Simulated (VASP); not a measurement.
# ZrS in VASP: further runs

The runs below take ZrS through single point, with PBEsol, PBEsol+U.

Program: VASP 6.6.1. These are calculated values, not measurements. Logs are shortened: lines on timing, memory, paths and dates and some standing lists are left out, and cuts for length are marked.

## (1) The structure

The cell holds a slab with vacuum, 8 atoms: a = 3.550 Å, b = 3.550 Å, c = 25.222 Å, α = 90.00°, β = 90.00°, γ = 90.00°.

## (2) Single point, PBEsol

Contents of INCAR:

```
ALGO = Normal ; DIPOL = 0.5 0.5 0.500
EDIFF = 1E-6 ; ENCUT = 520
GGA = PS ; IDIPOL = 3
ISIF = 2 ; ISMEAR = -1
LASPH = True ; LCHARG = False
LDIPOL = True ; LREAL = False
LWAVE = False ; NBANDS = 46
NELM = 60 ; PREC = Accurate
SIGMA = 0.05
```

Contents of KPOINTS:

```
k-points
0
Gamma
  6 6 1
```

Contents of POSCAR:

```
ZrS
1.0
    3.5500000000      0.0000000000      0.0000000000
    0.0000000000      3.5500000000      0.0000000000
    0.0000000000      0.0000000000     25.2222000000
S Zr
4 4
Direct
    0.0000000000      0.5000000000      0.2973570902
    0.5000000000      0.0000000000      0.4524664779
    0.0000000000      0.5000000000      0.5475335221
    0.5000000000      0.0000000000      0.7026429098
    0.5000000000      0.0000000000      0.3273782620
    0.0000000000      0.5000000000      0.4224453061
    0.5000000000      0.0000000000      0.5775546939
    0.0000000000      0.5000000000      0.6726217380
```

Potentials or basis: VASP PAW PBE potentials, release 64 (S, Zr_sv).

Launch:

```bash
cat potpaw_PBE.64/S/POTCAR potpaw_PBE.64/Zr_sv/POTCAR > POTCAR
mpirun -np 1 vasp_std > vasp.out
```

OUTCAR:

```text
EDIFF = 1E-6
   ENCUT = 520
   GGA = PS
   ISIF = 2
   ISMEAR = -1
   LASPH = True
   LREAL = False
   NELM = 60
   PREC = Accurate

 ion  position               nearest neighbor table
   1  0.000  0.500  0.297-   5 2.62   5 2.62   5 2.62   5 2.62   6 3.15
   2  0.500  0.000  0.452-   6 2.62   6 2.62   6 2.62   6 2.62   5 3.15   7 3.16
   3  0.000  0.500  0.548-   7 2.62   7 2.62   7 2.62   7 2.62   8 3.15   6 3.16
   4  0.500  0.000  0.703-   8 2.62   8 2.62   8 2.62   8 2.62   7 3.15
   5  0.500  0.000  0.327-   1 2.62   1 2.62   1 2.62   1 2.62   2 3.15   6 3.47   6 3.47   6 3.47
                             6 3.47
   6  0.000  0.500  0.422-   2 2.62   2 2.62   2 2.62   2 2.62   1 3.15   3 3.16   5 3.47   5 3.47
                             5 3.47   5 3.47
   7  0.500  0.000  0.578-   3 2.62   3 2.62   3 2.62   3 2.62   4 3.15   2 3.16   8 3.47   8 3.47
                             8 3.47   8 3.47
   8  0.000  0.500  0.673-   4 2.62   4 2.62   4 2.62   4 2.62   3 3.15   7 3.47   7 3.47   7 3.47
                             7 3.47

  LATTYP: Found a simple tetragonal cell.
 ALAT       =     3.5500000000
 C/A-ratio  =     7.1048450704

  Lattice vectors:

 A1 = (   3.5500000000,   0.0000000000,   0.0000000000)
 A2 = (   0.0000000000,   3.5500000000,   0.0000000000)
 A3 = (   0.0000000000,   0.0000000000,  25.2222000000)

Analysis of symmetry for initial positions (statically):
=====================================================================
 Subroutine PRICEL returns:
 Original cell was already a primitive cell.

 Routine SETGRP: Setting up the symmetry group for a
 simple tetragonal supercell.

 Subroutine GETGRP returns: Found 16 space group operations
 (whereof  8 operations were pure point group operations)
 out of a pool of 16 trial point group operations.

The static configuration has the point symmetry D_2d.
 The point group associated with its full space group is D_4h.

Analysis of symmetry for dynamics (positions and initial velocities):
=====================================================================
 Subroutine PRICEL returns:
 Original cell was already a primitive cell.

 Routine SETGRP: Setting up the symmetry group for a
 simple tetragonal supercell.

 Subroutine GETGRP returns: Found 16 space group operations
 (whereof  8 operations were pure point group operations)
 out of a pool of 16 trial point group operations.

The dynamic configuration has the point symmetry D_2d.
 The point group associated with its full space group is D_4h.

 Subroutine INISYM returns: Found 16 space group operations
 (whereof  8 operations are pure point group operations),
 and found     1 'primitive' translations

----------------------------------------------------------------------------------------

                                     Primitive cell

  volume of cell :     317.8628

  direct lattice vectors                    reciprocal lattice vectors
     3.550000000  0.000000000  0.000000000     0.281690141  0.000000000  0.000000000
     0.000000000  3.550000000  0.000000000     0.000000000  0.281690141  0.000000000
     0.000000000  0.000000000 25.222200000     0.000000000  0.000000000  0.039647612

  length of vectors
     3.550000000  3.550000000 25.222200000     0.281690141  0.281690141  0.039647612

  position of ions in fractional coordinates (direct lattice)
     0.000000000  0.500000000  0.297357090
     0.500000000  0.000000000  0.452466478
     0.000000000  0.500000000  0.547533522
     0.500000000  0.000000000  0.702642910
     0.500000000  0.000000000  0.327378262
     0.000000000  0.500000000  0.422445306
     0.500000000  0.000000000  0.577554694
     0.000000000  0.500000000  0.672621738

  ion indices of the primitive-cell ions
   primitive index   ion index
                 1           1
                 2           2
                 3           3
                 4           4
                 5           5
                 6           6
                 7           7
                 8           8

----------------------------------------------------------------------------------------

 KPOINTS: k-points

Automatic generation of k-mesh.
 Grid dimensions read from file:
 generate k-points for:    6    6    1

 Generating k-lattice:

  Cartesian coordinates                     Fractional coordinates (reciprocal lattice)
     0.046948357  0.000000000  0.000000000     0.166666667  0.000000000  0.000000000
     0.000000000  0.046948357  0.000000000     0.000000000  0.166666667  0.000000000
     0.000000000  0.000000000  0.039647612     0.000000000  0.000000000  1.000000000

  Length of vectors
     0.046948357  0.046948357  0.039647612

  Shift w.r.t. Gamma in fractional coordinates (k-lattice)
     0.000000000  0.000000000  0.000000000

 Subroutine IBZKPT returns following result:
 ===========================================

 Found     10 irreducible k-points:

 Following reciprocal coordinates:
            Coordinates               Weight
  0.000000  0.000000  0.000000      1.000000
  0.166667  0.000000  0.000000      4.000000
  0.333333  0.000000  0.000000      4.000000
  0.500000  0.000000  0.000000      2.000000
  0.166667  0.166667  0.000000      4.000000
  0.333333  0.166667  0.000000      8.000000
  0.500000  0.166667  0.000000      4.000000
  0.333333  0.333333  0.000000      4.000000
  0.500000  0.333333  0.000000      4.000000
  0.500000  0.500000  0.000000      1.000000
   k-points           NKPTS =     10   k-points in BZ     NKDIM =     10   number of bands    NBANDS=     46
   number of dos      NEDOS =    301   number of ions     NIONS =      8
   total plane-waves  NPLWV = 150528
   dimension x,y,z NGX =    28 NGY =   28 NGZ =  192
   dimension x,y,z NGXF=    56 NGYF=   56 NGZF=  384
   ions per type =               4   4
   NGX,Y,Z   is equivalent  to a cutoff of  13.11, 13.11, 12.66 a.u.
   NGXF,Y,Z  is equivalent  to a cutoff of  26.22, 26.22, 25.31 a.u.
 SYSTEM =  unknown system
   PREC   = accura    normal or accurate (medium, high low for compatibility)
   ISTART =      0    job   : 0-new  1-cont  2-samecut
   ICHARG =      2    charge: 1-file 2-atom 10-const
   ISPIN  =      1    spin polarized calculation?
   LNONCOLLINEAR =      F non collinear calculations
   LSORBIT =      F    spin-orbit coupling
   LASPH  =      T    aspherical Exc in radial PAW
   ENCUT  =  520.0 eV  38.22 Ry    6.18 a.u.   6.60  6.60 46.90*2*pi/ulx,y,z
   NELM   =     60;   NELMIN=  2; NELMDL= -5     # of ELM steps
   EDIFF  = 0.1E-05   stopping-criterion for ELM
   LREAL  =      F    real-space projection
   EDIFFG = 0.1E-04   stopping-criterion for IOM
   NSW    =      0    number of steps for IOM
   IBRION =     -1    ionic relax: 0-MD 1-quasi-New 2-CG
   NFREE  =      0    steps in history (QN), initial steepest desc. (CG)
   ISIF   =      2    stress and relaxation
   ISYM   =      2    0-nonsym 1-usesym 2-fastsym
   POTIM  = 0.5000    time-step for ionic-motion
   TEBEG  =    0.0;   TEEND  =   0.0 temperature during run
   PSTRESS=    0.0 pullay stress
   NELECT =      72.0000    total number of electrons
   NUPDOWN=      -1.0000    fix difference up-down
   EMIN   =  10.00;   EMAX   =-10.00  energy-range for DOS
   EFERMI =   0.00;   METHOD = LEGACY
   ISMEAR =    -1;   SIGMA  =   0.05  broadening in eV -4-tet -1-fermi 0-gaus
   EFERMI_NEDOS =   21; number of points for ismear=-14 and -15
   IALGO  =     38    algorithm
   IMIX   =      4    mixing-type and parameters
     AMIX     =   0.40;   BMIX     =  1.00
     AMIX_MAG =   1.60;   BMIX_MAG =  1.00
  volume/ion in A,a.u.               =      39.73       268.13
  Fermi-wavevector in a.u.,A,eV,Ry     =   0.997943  1.885839 13.549911  0.995890
  Thomas-Fermi vector in A             =   2.130133
   LORBIT       =      0    0 simple, 1 ext, 2 COOP (PROOUT), +10 PAW based schemes
   GGA     = PS    functional components
   LHFCALC =     F    Hartree Fock is set to
   AEXX    =    0.0000 exact exchange contribution
   IVDW    =     0    specifies the selected vdW correction
   LEPSILON=     F    determine dielectric tensor
   LRPA    =     F    only Hartree local field effects (RPA)
 non-spin polarized calculation
  energy-cutoff  :      520.00
  volume of cell :      317.86
 maximum number of plane-waves:      8621
 NGX is ok and might be reduce to    28
   NGX = 13   NGY = 13   NGZ = 93

 dipolmoment           0.000000      0.000000     -0.000000 electrons x Angstroem

 number of electron      71.9999993 magnetization

 dipolmoment           0.000000      0.000000      0.000000 electrons x Angstroem

 Free energy of the ion-electron system (eV)
  ---------------------------------------------------
  ext. energy  EPLUGINS =         0.00000000
  ---------------------------------------------------
  free energy    TOTEN  =       -64.78863021 eV

  energy without entropy =      -64.75136662  energy(sigma->0) =      -64.76999841

 E-fermi :   2.6216     XC(G=0):  -6.0279

 val. band max:        2.5740252721   @ k =   0.5000   0.0000   0.0000
 cond. band min:       2.6283512707   @ k =   0.1667   0.1667   0.0000
 fundamental gap:      0.0543259986
 Fermi energy:         2.6215885011

 k-point     1 :       0.0000    0.0000    0.0000
  band No.  band energies     occupation
      1     -47.1411      2.00000
      2     -47.1411      2.00000
      3     -47.0374      2.00000
      4     -47.0367      2.00000
      5     -25.2885      2.00000
      6     -25.2839      2.00000
[... 38 lines left out ...]
     45       3.8567      0.00000
     46       3.9111      0.00000

 k-point     2 :       0.1667    0.0000    0.0000
  band No.  band energies     occupation
      1     -47.1367      2.00000
      2     -47.1367      2.00000
      3     -47.0343      2.00000
      4     -47.0337      2.00000
      5     -25.2789      2.00000
      6     -25.2770      2.00000
[... 384 lines left out ...]
 k-point    10 :       0.5000    0.5000    0.0000
  band No.  band energies     occupation
      1     -47.1093      2.00000
      2     -47.1093      2.00000
      3     -47.0109      2.00000
      4     -47.0109      2.00000
      5     -25.3375      2.00000
      6     -25.3375      2.00000
[... 38 lines left out ...]
     45       5.8478      0.00000
     46       5.8781      0.00000

------------------------ aborting loop because EDIFF is reached ----------------------------------------

 vacuum level on the upper side and lower side of the slab       (xc-potential included)        -0.128        -0.128

  FORCE on cell =-STRESS in cart. coord.  units (eV):
  Direction    XX          YY          ZZ          XY          YZ          ZX
  --------------------------------------------------------------------------------------
  -------------------------------------------------------------------------------------
  Total      -11.0494206    -11.0494206     -9.8742529      0.0000000      0.0000000     -0.0000000
  in kB      -55.6942573    -55.6942573    -49.7708614      0.0000000      0.0000000     -0.0000000
  external PRESSURE =     -53.7197920 kB  Pullay stress =       0.0000000 kB

 VOLUME and BASIS-vectors are now :
 -----------------------------------------------------------------------------
  energy-cutoff  :      520.00
  volume of cell :      317.86
      direct lattice vectors                 reciprocal lattice vectors
     3.550000000  0.000000000  0.000000000     0.281690141  0.000000000  0.000000000
     0.000000000  3.550000000  0.000000000     0.000000000  0.281690141  0.000000000
     0.000000000  0.000000000 25.222200000     0.000000000  0.000000000  0.039647612

 POSITION                                       TOTAL-FORCE (eV/Angst)
 -----------------------------------------------------------------------------------
      0.00000      1.77500      7.50000         0.000000      0.000000      0.311465
      1.77500      0.00000     11.41220         0.000000      0.000000      0.087648
      0.00000      1.77500     13.81000         0.000000     -0.000000     -0.087648
      1.77500      0.00000     17.72220         0.000000     -0.000000     -0.311465
      1.77500      0.00000      8.25720         0.000000     -0.000000      0.948780
      0.00000      1.77500     10.65500         0.000000     -0.000000     -0.473469
      1.77500      0.00000     14.56720        -0.000000      0.000000      0.473469
      0.00000      1.77500     16.96500         0.000000      0.000000     -0.948780
 -----------------------------------------------------------------------------------
    total drift:                               -0.000000      0.000000      0.000000

  FREE ENERGIE OF THE ION-ELECTRON SYSTEM (eV)
  ---------------------------------------------------
  free  energy   TOTEN  =       -64.7886302086 eV

  energy  without entropy=      -64.7513666190  energy(sigma->0) =      -64.76999841

 vacuum level on the upper side and lower side of the slab         6.319         6.319
```

Wall time 5.3 min (1 thread of Intel Xeon Platinum 8375C at 2.90GHz (Ice Lake), shared host); peak memory 0.41 GiB.

Results:

* Free energy: -64.7886 eV
* Largest force: 0.949 eV/Å
* Band gap on the k mesh: none (metal or under the smearing width)

Forces in eV/Å, atoms in the order of the input:
```
S    0.000  0.000  0.311
S    0.000  0.000  0.088
S    0.000  0.000 -0.088
S    0.000  0.000 -0.311
Zr   0.000  0.000  0.949
Zr   0.000  0.000 -0.473
Zr   0.000  0.000  0.473
Zr   0.000  0.000 -0.949
```

Caveat: the PAW data sets were made with another functional, which shifts forces and pressure a little.

[end of part 1 of 3]
